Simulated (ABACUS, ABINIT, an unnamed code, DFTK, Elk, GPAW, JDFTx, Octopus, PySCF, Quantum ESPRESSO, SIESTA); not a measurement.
# One calculation of AlN, 12 ways

```
Al N
1.0
     0.00000    2.18399    2.18399
     2.18399    0.00000    2.18399
     2.18399    2.18399    0.00000
Al N
1 1
Direct
  0.00000 0.00000 0.00000
  0.25000 0.25000 0.25000
```

Measurements of this composition are mostly on another form, of space group No. 186.

Alike in all runs: functional PBE; k mesh 10 × 10 × 10; occupations fermi-dirac, width 0.05 eV; no spin polarisation; no spin-orbit coupling. Pressure is positive in compression and, in plane waves, holds the error of the finite cutoff, which the unnamed code's Pulay term estimates and takes out.

```
                                                     program and potentials  plane-wave cutoff (eV)                             notes  band gap (eV)  pressure (GPa)
SIESTA, files PseudoDojo sr-pbe-0.4.1-standard, DZP (energy shift 0.003 Ry)                       -                      atomic basis           3.26            6.23
                    PySCF, DZVP-MOLOPT-SR/GTH-PBE (potentials made for PBE)                       -                      atomic basis           3.32               -
                                                   ABINIT, JTH PAW PBE v2.0                     707                                 -           3.30            5.35
                   ABACUS, PseudoDojo NC SR 0.4.1 PBE standard, plane waves                    1143                                 -           3.32            4.49
                                      JDFTx, PseudoDojo-SR-PBE-0.5-standard                    1143                                 -           3.32            4.49
                              Octopus, pseudodojo_pbe (PseudoDojo 0.5, PBE)                       -                                 -           3.32               -
                                     unnamed, unnamed-code PAW (earlier soft set)                     420  Pulay term of +0.27 GPa included           3.32            4.78
                                      Elk, all-electron APW+lo, large basis                       -                                 -           3.32               -
                               DFTK, PseudoDojo SR PBE 0.4.1 standard (PBE)                    1143                                 -           3.32            4.49
                            unnamed, all-electron LAPW, scalar-relativistic                       -                                 -           3.32            4.76
                                 GPAW, GPAW PAW data sets (gpaw-data 1.2.1)                     800                                 -           3.31            5.77
                                  Quantum ESPRESSO, SSSP 1.3 efficiency PBE                     816                                 -           3.32            4.99
```

The band gap spans 3.26 (SIESTA, files PseudoDojo sr-pbe-0.4.1-standard, DZP (energy shift 0.003 Ry)) to 3.32 eV (unnamed code, unnamed-code PAW (earlier soft set)), with all-electron results at 3.32. The pressure spans 4.49 (JDFTx, PseudoDojo-SR-PBE-0.5-standard) to 6.23 GPa (SIESTA, files PseudoDojo sr-pbe-0.4.1-standard, DZP (energy shift 0.003 Ry)), with all-electron results at 4.76. The gap is indirect and read on the mesh alone. Rows in atomic bases carry the error of their basis and grid, which can be large.

The functional is the same throughout but for its coding, so the spread measures potentials, basis and numerics; runs on potential files found faulty are left out.

Timing: PBE single point in Quantum ESPRESSO, 15 s on one thread. The hosts were shared, so the times are rough. The unnamed code was a development build. The version of Quantum ESPRESSO was 7.5.
